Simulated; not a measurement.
# AlAs (F-43m): a single-point run

The task is a single-point run on AlAs (F-43m). The structure is shown as the input types it.

Computed with an electronic-structure code (DFT PBE, scalar-relativistic, plane waves, PAW, unless a step's input says otherwise).

1 further run of the same task is left out (set aside as unsound or not needed). Runs told in other sessions of the task aren't counted.

## (1) The structure to begin with

Symmetry: F-43m, No. 216, cubic system. The conventional cell has a = 5.729 Å, b = 5.729 Å, c = 5.729 Å, α = 90.00°, β = 90.00°, γ = 90.00°. Al (site symmetry -43m) is surrounded by 4 As at 2.48 Å. As (site symmetry -43m) has 4 Al at 2.48 Å in its first shell of neighbours.

Coordinates:

```cif
data_structure
_symmetry_space_group_name_H-M 'P 1'
_symmetry_Int_Tables_number 1
_cell_length_a 4.0507
_cell_length_b 4.0507
_cell_length_c 4.0507
_cell_angle_alpha 60.000
_cell_angle_beta 60.000
_cell_angle_gamma 60.000
_cell_volume 47.00
loop_
_atom_site_label
_atom_site_type_symbol
_atom_site_fract_x
_atom_site_fract_y
_atom_site_fract_z
_atom_site_occupancy
Al1 Al 0.00000 0.00000 0.00000 1
As1 As 0.75000 0.75000 0.75000 1
```

## (2) The calculation

File input.yaml:

```yaml
crystal:
  lattice:
    - [0.0, 2.8642887522, 2.8642887522]
    - [2.8642887522, 0.0, 2.8642887522]
    - [2.8642887522, 2.8642887522, 0.0]
  atoms:
    - { symbol: Al, position: [0.0, 0.0, 0.0] }
    - { symbol: As, position: [0.75, 0.75, 0.75] }
basis:
  ecutwfc: 420
  ecutrho_ratio: 4
kpoints:
  mp_grid: { grid: [10, 10, 10] }
hamiltonian:
  xc: pbe
scf:
  occupations: { method: gaussian, width: 0.05 }
  max_iter: 50
output:
  forces: true
  stress: true
magnetization:
  spin_polarized: true
  initial_magnetization: 1
```

Launch:

```console
$ dft run input.yaml --threads 4 --pin off --max-ram 7168MiB --backend cpu --events-out ev --progress --plain --runs-dir out
```

**Question.** How will this run end, and is anything wrong with its input?

The run converged and reported no error, with warnings (seeded moment not kept). Its log warns: «the starting moments were not kept: the SCF closed with an absolute magnetisation of 2.7e-6 μB, where they sum to 1 μB in size (2 sites) ...»

In the input, magnetization.spin_polarized is true; magnetization.initial_magnetization is 1. A typed moment is only a start; here the run ends at the energy of the run without it (within 1 meV an atom), so the result stands.

No remedy is needed.
